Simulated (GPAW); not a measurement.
# MgS (Niningerite) (Fm-3m) in GPAW: settings compared

Aim: see how the results for MgS (Niningerite) move with the level of theory and the settings. Levels: PBEsol, PBEsol+D3, PBEsol+D3(BJ). Tasks: relaxation of cell and atoms.

Everything below comes from runs of GPAW 26.7.0. Logs are shortened: lines on timing, memory, paths and dates and some standing lists are left out, and cuts for length are marked. The log counts tension as positive stress, the text compression.

## (1) The structure

The structure is cubic, space group Fm-3m (No. 225). Conventional cell: a = 5.203 Å, b = 5.203 Å, c = 5.203 Å, α = 90.00°, β = 90.00°, γ = 90.00°. Around S (site symmetry m-3m) lie 6 Mg at 2.60 Å. Mg (site symmetry m-3m) is surrounded by 6 S at 2.60 Å.

## (2) Relaxation of cell and atoms, PBEsol, target pressure 30 GPa, at which the enthalpy is minimised

Contents of run.py:

```python
from ase import Atoms
from ase.filters import FrechetCellFilter
from ase.io import write
from ase.optimize import BFGS
from ase.units import GPa
from gpaw import GPAW, PW, setup_paths

setup_paths.insert(0, '.')

atoms = Atoms(['S', 'Mg'],
              cell=[[0.0, 2.60165, 2.60165],
                    [2.60165, 0.0, 2.60165],
                    [2.60165, 2.60165, 0.0]],
              scaled_positions=[[0.5, 0.5, 0.5],
                                [0.0, 0.0, 0.0]],
              pbc=True)

calc = GPAW(mode=PW(800),
            xc='PBEsol',
            kpts={'size': (9, 9, 9), 'gamma': True},
            occupations={'name': 'fermi-dirac', 'width': 0.05},
            nbands=16,
            convergence={'density': 1e-05, 'forces': 0.0001},
            maxiter=150,
            txt='gpaw.txt')
atoms.calc = calc
opt = BFGS(FrechetCellFilter(atoms, scalar_pressure=30 * GPa), trajectory='relax.traj', logfile='-')
done = opt.run(fmax=0.02, steps=60)
calc.write('gs.gpw')
write('result.traj', atoms)
print('Converged:', done)
print('Cell:', atoms.cell.cellpar().round(4))
print('Volume:', round(atoms.get_volume(), 4))
print(atoms.get_scaled_positions().round(5))
```

Potentials or basis: PAW data sets generated in the run's folder for this functional, pw.

Launch:

```
$ gpaw-setup -f PBEsol Mg S
$ OMP_NUM_THREADS=1 python run.py
```

gpaw.txt:

```text
__  _  _
 | _ |_)|_||  |
 |__||  | ||/\| - 26.7.0

Input parameters:
  mode=PW(ecut=800.0),
  convergence={'density': 1e-05, 'forces': 0.0001},
  kpts=MonkhorstPack(size=(9, 9, 9), gamma=True),
  maxiter=150,
  nbands=16,
  occupations=Occupations(name='fermi-dirac', width=0.05),
  xc=XC(name='PBEsol')

Diagonalizing LCAO Hamiltonian
Converting LCAO to pw mode

               S

       Mg

Atoms  # Å, Bohr magnetons
|   | symbol |        x |        y |        z |    initial magnetic moments |
|---|--------|----------|----------|----------|-----------------------------|
| 0 |      S | 2.601650 | 2.601650 | 2.601650 | ( 0.0000,  0.0000,  0.0000) |
| 1 |     Mg | 0.000000 | 0.000000 | 0.000000 | ( 0.0000,  0.0000,  0.0000) |

Unit cell  # Å
| periodic |        x |        y |        z |  lengths |    angles |
|----------|----------|----------|----------|----------|-----------|
|      yes | 0.000000 | 2.601650 | 2.601650 | 3.679289 | 60.000000 |
|      yes | 2.601650 | 0.000000 | 2.601650 | 3.679289 | 60.000000 |
|      yes | 2.601650 | 2.601650 | 0.000000 | 3.679289 | 60.000000 |

Number of symmetries: 48
Symmetry operations  # r_c * U_cc + t_c -> r_c
|    | kind |            matrix            |
|----|------|------------------------------|
|  0 |  σ   |  1, 0, 0,  1, 0,-1,  1,-1, 0 |
|  1 |  C2  |  1, 0, 0,  1,-1, 0,  1, 0,-1 |
|  2 |  E   |  1, 0, 0,  0, 1, 0,  0, 0, 1 |
|  3 |  σ   |  1, 0, 0,  0, 0, 1,  0, 1, 0 |
|  4 |  C4  |  1, 0,-1,  1, 0, 0,  1,-1, 0 |
|  5 |  S6  |  1, 0,-1,  1,-1, 0,  1, 0, 0 |
|  6 |  σ   |  1, 0,-1,  0, 1,-1,  0, 0,-1 |
|  7 |  C3  |  1, 0,-1,  0, 0,-1,  0, 1,-1 |
|  8 |  S6  |  1,-1, 0,  1, 0, 0,  1, 0,-1 |
|  9 |  C4  |  1,-1, 0,  1, 0,-1,  1, 0, 0 |
| 10 |  C3  |  1,-1, 0,  0,-1, 1,  0,-1, 0 |
| 11 |  σ   |  1,-1, 0,  0,-1, 0,  0,-1, 1 |
| 12 |  σ   |  0, 1, 0,  1, 0, 0,  0, 0, 1 |
| 13 |  C4  |  0, 1, 0,  0, 1,-1, -1, 1, 0 |
| 14 |  C3  |  0, 1, 0,  0, 0, 1,  1, 0, 0 |
| 15 |  S6  |  0, 1, 0, -1, 1, 0,  0, 1,-1 |
| 16 |  C2  |  0, 1,-1,  1, 0,-1,  0, 0,-1 |
| 17 |  σ   |  0, 1,-1,  0, 1, 0, -1, 1, 0 |
| 18 |  S4  |  0, 1,-1,  0, 0,-1,  1, 0,-1 |
| 19 |  C4  |  0, 1,-1, -1, 1, 0,  0, 1, 0 |
| 20 |  C3  |  0, 0, 1,  1, 0, 0,  0, 1, 0 |
| 21 |  σ   |  0, 0, 1,  0, 1, 0,  1, 0, 0 |
[... 196 lines left out ...]
|          2 |       -36.870 |     2.000 |
|          3 |       -36.870 |     2.000 |
|          4 |        -8.103 |     2.000 |
|          5 |         4.579 |     2.000 |
[... 8 lines left out ...]
|         14 |        16.884 |     0.000 |
|         15 |        17.730 |     0.000 |

Gap: 2.843 eV
Transition (v -> c):
  (s=0, k=0, n=7, [0.00, 0.00, 0.00]) -> (s=0, k=30, n=8, [0.44, 0.44, 0.00])
Direct/indirect transitions are different
Direct gap: 3.596 eV
Transition at: (s=0, k=0, n=7, [0.00, 0.00, 0.00])

Stress tensor  # eV/Ang^3
|        x |        y |        z |
|----------|----------|----------|
| 0.005630 | 0.000000 | 0.000000 |
| 0.000000 | 0.005630 | 0.000000 |
| 0.000000 | 0.000000 | 0.005630 |

Forces  # eV/Ang
|       x |        y |        z |
|---------|----------|----------|
| 0.00000 | -0.00000 | -0.00000 |  # S    0
| 0.00000 | -0.00000 |  0.00000 |  # Mg   1

Interpolating wave functions to new cell

               S

       Mg

Atoms  # Å, Bohr magnetons
|   | symbol |        x |         y |        z |    initial magnetic moments |
|---|--------|----------|-----------|----------|-----------------------------|
| 0 |      S | 2.539293 |  2.539293 | 2.539293 | ( 0.0000,  0.0000,  0.0000) |
| 1 |     Mg | 0.000000 | -0.000000 | 0.000000 | ( 0.0000,  0.0000,  0.0000) |

Unit cell  # Å
| periodic |         x |         y |         z |  lengths |    angles |
|----------|-----------|-----------|-----------|----------|-----------|
|      yes | -0.000000 |  2.539293 |  2.539293 | 3.591103 | 60.000000 |
|      yes |  2.539293 | -0.000000 |  2.539293 | 3.591103 | 60.000000 |
|      yes |  2.539293 |  2.539293 | -0.000000 | 3.591103 | 60.000000 |

Number of symmetries: 48
Symmetry operations  # r_c * U_cc + t_c -> r_c
|    | kind |            matrix            |
|----|------|------------------------------|
|  0 |  σ   |  1, 0, 0,  1, 0,-1,  1,-1, 0 |
|  1 |  C2  |  1, 0, 0,  1,-1, 0,  1, 0,-1 |
|  2 |  E   |  1, 0, 0,  0, 1, 0,  0, 0, 1 |
|  3 |  σ   |  1, 0, 0,  0, 0, 1,  0, 1, 0 |
|  4 |  C4  |  1, 0,-1,  1, 0, 0,  1,-1, 0 |
|  5 |  S6  |  1, 0,-1,  1,-1, 0,  1, 0, 0 |
|  6 |  σ   |  1, 0,-1,  0, 1,-1,  0, 0,-1 |
|  7 |  C3  |  1, 0,-1,  0, 0,-1,  0, 1,-1 |
|  8 |  S6  |  1,-1, 0,  1, 0, 0,  1, 0,-1 |
|  9 |  C4  |  1,-1, 0,  1, 0,-1,  1, 0, 0 |
| 10 |  C3  |  1,-1, 0,  0,-1, 1,  0,-1, 0 |
| 11 |  σ   |  1,-1, 0,  0,-1, 0,  0,-1, 1 |
| 12 |  σ   |  0, 1, 0,  1, 0, 0,  0, 0, 1 |
| 13 |  C4  |  0, 1, 0,  0, 1,-1, -1, 1, 0 |
| 14 |  C3  |  0, 1, 0,  0, 0, 1,  1, 0, 0 |
| 15 |  S6  |  0, 1, 0, -1, 1, 0,  0, 1,-1 |
| 16 |  C2  |  0, 1,-1,  1, 0,-1,  0, 0,-1 |
| 17 |  σ   |  0, 1,-1,  0, 1, 0, -1, 1, 0 |
| 18 |  S4  |  0, 1,-1,  0, 0,-1,  1, 0,-1 |
| 19 |  C4  |  0, 1,-1, -1, 1, 0,  0, 1, 0 |
| 20 |  C3  |  0, 0, 1,  1, 0, 0,  0, 1, 0 |
| 21 |  σ   |  0, 0, 1,  0, 1, 0,  1, 0, 0 |
[... 151 lines left out ...]
convergence criteria:
- Maximum integral of absolute [dens]ity change: 1e-05 electrons / valence electron
- Maximum change in the atomic [forces] across last 2 cycles: 0.0001 eV/Ang OR
Maximum error relative to the maximum force is below inf
- Maximum [total energy] change in last 3 cyles: 0.0005 eV / valence electron
- Maximum integral of absolute [eigenst]ate change: 4e-08 eV^2 / valence electron
maximum number of iterations: 150

SCF iterations
|iter     | |      energy | eigst |  dens |force |
|---------|-|-------------|-------|-------|------|
|iter:   1| |   -9.286550 | -0.61 |       |      |
|iter:   2| |   -9.260562 | -3.09 | -1.45 |      |
|iter:   3| |   -9.142490 | -2.52 | -1.49 |      |
|iter:   4| |   -9.140617 | -4.22 | -2.43 |      |
|iter:   5| |   -9.140333c| -4.43 | -2.76 |      |
|iter:   6| |   -9.140341c| -6.13 | -3.57 |      |
|iter:   7| |   -9.140342c| -7.33 | -4.11 |      |
|iter:   8| |   -9.140342c| -9.24c| -4.99 |      |
|iter:   9| |   -9.140342c|-10.14c| -5.92c|      |
|iter:  10| |   -9.140342c|-10.43c| -6.52c|-24.58c|

Converged in 10 steps
Energy contributions relative to reference atoms: (reference = -16277.884661)

Energy contributions:
  Kinetic:          11.107417
  Coulomb:          -8.937754
  Zero:              0.045432
  External:          0.000000
  Xc:              -11.355437
  Entropy:          -0.000000
  Spinorbit:         0.000000
  ----------------------------
  Free energy:      -9.140342
  Extrapolated:     -9.140342

dipole moment: (-7.290993, -7.290993, -7.290993)  # |e|*Ang

Fermi level: 7.097
Eigenvalues  # (at kpt = [0.000, 0.000, 0.000])
| band index |      eig [eV] | occ [0-2] |
|------------|---------------|-----------|
|          0 |       -69.013 |     2.000 |
|          1 |       -35.984 |     2.000 |
|          2 |       -35.984 |     2.000 |
|          3 |       -35.984 |     2.000 |
|          4 |        -7.796 |     2.000 |
|          5 |         5.324 |     2.000 |
[... 503 lines left out ...]
convergence criteria:
- Maximum integral of absolute [dens]ity change: 1e-05 electrons / valence electron
- Maximum change in the atomic [forces] across last 2 cycles: 0.0001 eV/Ang OR
Maximum error relative to the maximum force is below inf
- Maximum [total energy] change in last 3 cyles: 0.0005 eV / valence electron
- Maximum integral of absolute [eigenst]ate change: 4e-08 eV^2 / valence electron
maximum number of iterations: 150

SCF iterations
|iter     | |      energy | eigst |  dens |force |
|---------|-|-------------|-------|-------|------|
|iter:   1| |   -8.659884 | -1.17 |       |      |
|iter:   2| |   -8.655055 | -3.83 | -1.81 |      |
|iter:   3| |   -8.631359 | -3.26 | -1.85 |      |
|iter:   4| |   -8.630929 | -5.01 | -2.80 |      |
|iter:   5| |   -8.630867c| -5.16 | -3.16 |      |
|iter:   6| |   -8.630868c| -6.90 | -3.92 |      |
|iter:   7| |   -8.630869c| -8.02c| -4.42 |      |
|iter:   8| |   -8.630869c| -7.58c| -5.39c|      |
|iter:   9| |   -8.630869c|-10.04c| -6.40c|-24.67c|

Converged in 9 steps
Energy contributions relative to reference atoms: (reference = -16277.884661)

Energy contributions:
  Kinetic:          24.378336
  Coulomb:         -18.901566
  Zero:              0.015022
  External:          0.000000
  Xc:              -14.122660
  Entropy:          -0.000000
  Spinorbit:         0.000000
  ----------------------------
  Free energy:      -8.630869
  Extrapolated:     -8.630869

dipole moment: (-6.888916, -6.888916, -6.888916)  # |e|*Ang

Fermi level: 8.850
Eigenvalues  # (at kpt = [0.000, 0.000, 0.000])
| band index |      eig [eV] | occ [0-2] |
|------------|---------------|-----------|
|          0 |       -66.802 |     2.000 |
|          1 |       -33.777 |     2.000 |
|          2 |       -33.777 |     2.000 |
|          3 |       -33.777 |     2.000 |
|          4 |        -7.006 |     2.000 |
|          5 |         7.330 |     2.000 |
[... 11 lines left out ...]
Gap: 3.302 eV
Transition (v -> c):
  (s=0, k=0, n=7, [0.00, 0.00, 0.00]) -> (s=0, k=30, n=8, [0.44, 0.44, 0.00])
Direct/indirect transitions are different
Direct gap: 5.587 eV
Transition at: (s=0, k=30, n=7, [0.44, 0.44, 0.00])

Stress tensor  # eV/Ang^3
|         x |         y |         z |
|-----------|-----------|-----------|
| -0.182761 | -0.000000 | -0.000000 |
| -0.000000 | -0.182761 | -0.000000 |
| -0.000000 | -0.000000 | -0.182761 |

Forces  # eV/Ang
|        x |        y |        z |
|----------|----------|----------|
| -0.00000 |  0.00000 |  0.00000 |  # S    0
| -0.00000 | -0.00000 | -0.00000 |  # Mg   1

Interpolating wave functions to new cell

               S

       Mg

Atoms  # Å, Bohr magnetons
|   | symbol |         x |         y |        z |    initial magnetic moments |
|---|--------|-----------|-----------|----------|-----------------------------|
| 0 |      S |  2.395473 |  2.395473 | 2.395473 | ( 0.0000,  0.0000,  0.0000) |
| 1 |     Mg | -0.000000 | -0.000000 | 0.000000 | ( 0.0000,  0.0000,  0.0000) |

Unit cell  # Å
| periodic |         x |         y |        z |  lengths |    angles |
|----------|-----------|-----------|----------|----------|-----------|
|      yes | -0.000000 |  2.395473 | 2.395473 | 3.387710 | 60.000000 |
|      yes |  2.395473 | -0.000000 | 2.395473 | 3.387710 | 60.000000 |
|      yes |  2.395473 |  2.395473 | 0.000000 | 3.387710 | 60.000000 |
[... 243 lines left out ...]
Stress tensor  # eV/Ang^3
|         x |         y |         z |
|-----------|-----------|-----------|
| -0.187148 | -0.000000 | -0.000000 |
| -0.000000 | -0.187148 | -0.000000 |
| -0.000000 | -0.000000 | -0.187148 |

Forces  # eV/Ang
|       x |        y |        z |
|---------|----------|----------|
| 0.00000 | -0.00000 | -0.00000 |  # S    0
| 0.00000 |  0.00000 |  0.00000 |  # Mg   1

# Writing to gs.gpw (mode='')
```

Wall time 41 s (1 thread of Intel Xeon 6975P-C (Granite Rapids), shared host); peak memory 0.23 GiB.

What came out:

- Free energy: -8.6117 eV
- Relaxed volume: 13.75 Å³/atom
- Relaxed cell: a = 3.388 Å, b = 3.388 Å, c = 3.388 Å, α = 60.00°, β = 60.00°, γ = 60.00°
- Space group after relaxing (to 0.05 Å): Fm-3m (No. 225)
- Energy change on relaxing (the enthalpy is what falls): +280.6 meV/atom
- Ionic steps: 5
- Pressure after relaxing: 30.0 GPa
- Band gap on the k mesh: 3.31 eV, indirect (least direct gap 5.60 eV)

The path:
| step | energy change (eV) | largest force (eV/Å) | pressure (GPa) | volume (Å³) |
| --- | --- | --- | --- | --- |
| 1 | 0.0000 | 0.0000 | -0.90 | 35.22 |
| 2 | 0.0326 | 0.0000 | 5.43 | 32.75 |
| 3 | 0.7364 | 0.0000 | 36.20 | 26.64 |
| 4 | 0.5420 | 0.0000 | 29.28 | 27.60 |
| 5 | 0.5612 | 0.0000 | 29.98 | 27.49 |

Final structure:
```yaml
crystal:
  lattice:
    - [0.00000, 2.39547, 2.39547]
    - [2.39547, 0.00000, 2.39547]
    - [2.39547, 2.39547, 0.00000]
  atoms:
    - { symbol: S, position: [0.50000, 0.50000, 0.50000] }
    - { symbol: Mg, position: [0.00000, 0.00000, 0.00000] }
```

Caveat: the real-space grid changes only in steps as the cell moves; the volume moved by over 15 % at a fixed basis, so the end points are rough; an odd mesh through Γ misses points on the zone boundary, where band edges often lie. PBEsol gaps usually lie below the measured ones, often by a third to a half.

## (3) Relaxation of cell and atoms, PBEsol

Changes to run.py since step 2:

```diff
@@ -4,3 +4,2 @@
 from ase.optimize import BFGS
-from ase.units import GPa
 from gpaw import GPAW, PW, setup_paths
@@ -26,3 +25,3 @@
 atoms.calc = calc
-opt = BFGS(FrechetCellFilter(atoms, scalar_pressure=30 * GPa), trajectory='relax.traj', logfile='-')
+opt = BFGS(FrechetCellFilter(atoms), trajectory='relax.traj', logfile='-')
 done = opt.run(fmax=0.02, steps=60)
```

Potentials or basis: PAW data sets generated in the run's folder for this functional, pw.

Launch:

```
$ gpaw-setup -f PBEsol Mg S
$ OMP_NUM_THREADS=1 python run.py
```

Run time: 53 s. Hardware: 1 thread of Intel Xeon Platinum 8488C (Sapphire Rapids), shared host; peak memory 0.2 GiB.

The run converged. Its results:

```yaml
Free_energy: -9.1740 eV
Relaxed_volume: 17.40 Å³/atom
Relaxed_cell: a = 3.665 Å, b = 3.665 Å, c = 3.665 Å, α = 60.00°, β = 60.00°, γ = 60.00°
Space_group_after_relaxing_to_0.05_Å: Fm-3m (No. 225)
Energy_gained_by_relaxing: 0.5 meV/atom
Ionic_steps: 3
Pressure_after_relaxing: 0.0 GPa
Band_gap_on_the_k_mesh: 2.87 eV, indirect (least direct gap 3.69 eV)
```

Step by step:
```
step  energy change (eV)  largest force (eV/Å)  pressure (GPa)  volume (Å³)
   1              0.0000                0.0000           -0.90        35.22
   2             -0.0004                0.0000           -0.74        35.14
   3             -0.0011                0.0000            0.01        34.80
```

Final structure:
```yaml
crystal:
  lattice:
    - [0.00000, 2.59138, 2.59138]
    - [2.59138, 0.00000, 2.59138]
    - [2.59138, 2.59138, 0.00000]
  atoms:
    - { symbol: S, position: [0.50000, 0.50000, 0.50000] }
    - { symbol: Mg, position: [0.00000, 0.00000, 0.00000] }
```

Levels at points of the mesh, in eV from the valence-band top:
| k point | band 5 | band 6 | band 7 | band 8 | band 9 | band 10 | band 11 | band 12 |
| --- | --- | --- | --- | --- | --- | --- | --- | --- |
| (0.00, 0.00, 0.00) | -12.75 | 0.00 | 0.00 | 0.00 | 3.69 | 7.80 | 7.80 | 7.80 |

Caveat: the real-space grid changes only in steps as the cell moves; an odd mesh through Γ misses points on the zone boundary, where band edges often lie.

## (4) Relaxation of cell and atoms, PBEsol+D3

Changes to run.py since step 3:

```diff
@@ -1,2 +1,3 @@
 from ase import Atoms
+from ase.calculators.mixing import SumCalculator
 from ase.filters import FrechetCellFilter
@@ -4,2 +5,3 @@
 from ase.optimize import BFGS
+from dftd3.ase import DFTD3
 from gpaw import GPAW, PW, setup_paths
@@ -24,3 +26,3 @@
             txt='gpaw.txt')
-atoms.calc = calc
+atoms.calc = SumCalculator([calc, DFTD3(method='pbesol', damping='d3zero')])
 opt = BFGS(FrechetCellFilter(atoms), trajectory='relax.traj', logfile='-')
```

Launch:

```
$ gpaw-setup -f PBEsol Mg S
$ OMP_NUM_THREADS=1 python run.py
```

Run time: 63 s. Hardware: 1 thread of Intel Xeon Platinum 8488C (Sapphire Rapids), shared host; peak memory 0.21 GiB.

Results (log left out):

| Item | Value |
| --- | --- |
| Free energy | -9.5547 eV |
| Relaxed volume | 17.13 Å³/atom |
| Relaxed cell | a = 3.646 Å, b = 3.646 Å, c = 3.646 Å, α = 60.00°, β = 60.00°, γ = 60.00° |
| Space group after relaxing (to 0.05 Å) | Fm-3m (No. 225) |
| Energy gained by relaxing | 3.0 meV/atom |
| Ionic steps | 3 |
| Pressure after relaxing | 0.0 GPa |
| Band gap on the k mesh | 2.90 eV, indirect (least direct gap 3.81 eV) |
| Dispersion energy per atom | -0.191 eV |

The path:
| step | energy change (eV) | largest force (eV/Å) | pressure (GPa) | volume (Å³) |
| --- | --- | --- | --- | --- |
| 1 | 0.0000 | 0.0000 | -2.11 | 35.22 |
| 2 | -0.0021 | 0.0000 | -1.74 | 35.04 |
| 3 | -0.0061 | 0.0000 | 0.05 | 34.27 |

Final structure:
```
S Mg
1.0
     0.00000    2.57802    2.57802
     2.57802    0.00000    2.57802
     2.57802    2.57802    0.00000
S Mg
1 1
Direct
  0.50000 0.50000 0.50000
  0.00000 0.00000 0.00000
```

Levels at points of the mesh, in eV from the valence-band top:
| k point | band 4 | band 5 | band 6 | band 7 | band 8 | band 9 | band 10 | band 11 | band 12 |
| --- | --- | --- | --- | --- | --- | --- | --- | --- | --- |
| (0.00, 0.00, 0.00) | -41.39 | -12.84 | 0.00 | 0.00 | 0.00 | 3.81 | 7.79 | 7.79 | 7.79 |

Caveat: the real-space grid changes only in steps as the cell moves; an odd mesh through Γ misses points on the zone boundary, where band edges often lie.

## (5) Relaxation of cell and atoms, PBEsol+D3(BJ)

Changes to run.py since step 4:

```diff
@@ -26,3 +26,3 @@
             txt='gpaw.txt')
-atoms.calc = SumCalculator([calc, DFTD3(method='pbesol', damping='d3zero')])
+atoms.calc = SumCalculator([calc, DFTD3(method='pbesol', damping='d3bj')])
 opt = BFGS(FrechetCellFilter(atoms), trajectory='relax.traj', logfile='-')
```

Launch:

```
$ gpaw-setup -f PBEsol Mg S
$ OMP_NUM_THREADS=1 python run.py
```

Run time: 62 s. Hardware: 1 thread of Intel Xeon Platinum 8488C (Sapphire Rapids), shared host; peak memory 0.23 GiB.

The run converged. Its results:

| Quantity | Value |
| --- | --- |
| Free energy | -9.7933 eV |
| Relaxed volume | 16.74 Å³/atom |
| Relaxed cell | a = 3.618 Å, b = 3.618 Å, c = 3.618 Å, α = 60.00°, β = 60.00°, γ = 60.00° |
| Space group after relaxing (to 0.05 Å) | Fm-3m (No. 225) |
| Energy gained by relaxing | 9.8 meV/atom |
| Ionic steps | 3 |
| Pressure after relaxing | 0.2 GPa |
| Band gap on the k mesh | 2.95 eV, indirect (least direct gap 4.00 eV) |
| Dispersion energy per atom | -0.316 eV |

The path:
| step | energy change (eV) | largest force (eV/Å) | pressure (GPa) | volume (Å³) |
| --- | --- | --- | --- | --- |
| 1 | 0.0000 | 0.0000 | -3.70 | 35.22 |
| 2 | -0.0064 | 0.0000 | -3.09 | 34.91 |
| 3 | -0.0196 | 0.0000 | 0.18 | 33.49 |

Final structure:
```cif
data_structure
_symmetry_space_group_name_H-M 'P 1'
_symmetry_Int_Tables_number 1
_cell_length_a 3.6180
_cell_length_b 3.6180
_cell_length_c 3.6180
_cell_angle_alpha 60.000
_cell_angle_beta 60.000
_cell_angle_gamma 60.000
_cell_volume 33.49
loop_
_atom_site_label
_atom_site_type_symbol
_atom_site_fract_x
_atom_site_fract_y
_atom_site_fract_z
_atom_site_occupancy
S1 S 0.50000 0.50000 0.50000 1
Mg1 Mg 0.00000 0.00000 0.00000 1
```

Levels at points of the mesh, in eV from the valence-band top:
| k point | band 6 | band 7 | band 8 | band 9 | band 10 | band 11 |
| --- | --- | --- | --- | --- | --- | --- |
| (0.00, 0.00, 0.00) | 0.00 | 0.00 | 0.00 | 4.00 | 7.77 | 7.77 |

Caveat: the real-space grid changes only in steps as the cell moves; an odd mesh through Γ misses points on the zone boundary, where band edges often lie.

## (6) Summary

| level | cell | target pressure | gap on the mesh (eV) | pressure (GPa) | relaxed volume (Å³/atom) |
| --- | --- | --- | --- | --- | --- |
| PBEsol | relaxed to 30 GPa | 30 GPa | 3.31 | 30.0 | - |
| PBEsol | relaxed | - | 2.87 | 0.0 | 17.40 |
| PBEsol+D3 | relaxed | - | 2.90 | 0.0 | 17.13 |
| PBEsol+D3(BJ) | relaxed | - | 2.95 | 0.2 | 16.74 |

Alike in all rows: task relaxation of cell and atoms; potentials or basis PAW data sets generated in the run's folder for this functional, pw; no spin polarisation; k mesh 9 × 9 × 9; cutoff (eV) 800; smearing fermi-dirac 0.05 eV.

Caveats: the real-space grid changes only in steps as the cell moves; an odd mesh through Γ misses points on the zone boundary, where band edges often lie; the volume moved by over 15 % at a fixed basis, so the end points are rough (some runs).

Absolute energies hang on the potentials; compare differences alone.
